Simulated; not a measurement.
## TaF3: equation of state with LDA

The system is TaF3.

```
CELL_PARAMETERS angstrom
3.90120 0.00000 0.00000
0.00000 3.90120 0.00000
0.00000 0.00000 3.90120
ATOMIC_POSITIONS crystal
Ta 0.00000 0.00000 0.00000
F 0.00000 0.00000 0.50000
F 0.00000 0.50000 0.00000
F 0.50000 0.00000 0.00000
```

| Property | Result |
| --- | --- |
| Program | unnamed code |
| Task | equation of state |
| Functional | LDA |
| Potentials or basis | built-in PAW |
| Cutoff | 420 eV |
| Density cutoff | 1680 eV |
| k mesh | 7 × 7 × 7 |
| Occupations | fermi-dirac, width 0.05 eV |
| Spin | spin-orbit coupling, no magnetisation |

```yaml
Equilibrium_volume: "16.46 Å³/atom (rough: see the caveat)"
Bulk_modulus: 121 GPa (rough)
```

Energy against volume, from the lowest point:
| volume (Å³/atom) | energy (meV/atom) |
| --- | --- |
| 13.953 | 183.61 |
| 14.250 | 133.88 |
| 14.547 | 92.86 |
| 14.843 | 59.77 |
| 15.140 | 33.60 |
| 15.437 | 13.96 |
| 15.734 | 0.00 |

All runs of the series together: 36 s on 2 threads of Intel(R) Xeon(R) Processor @ 2.70GHz (shared host).

Caveat: the minimum lies near or beyond the end of the volumes run.
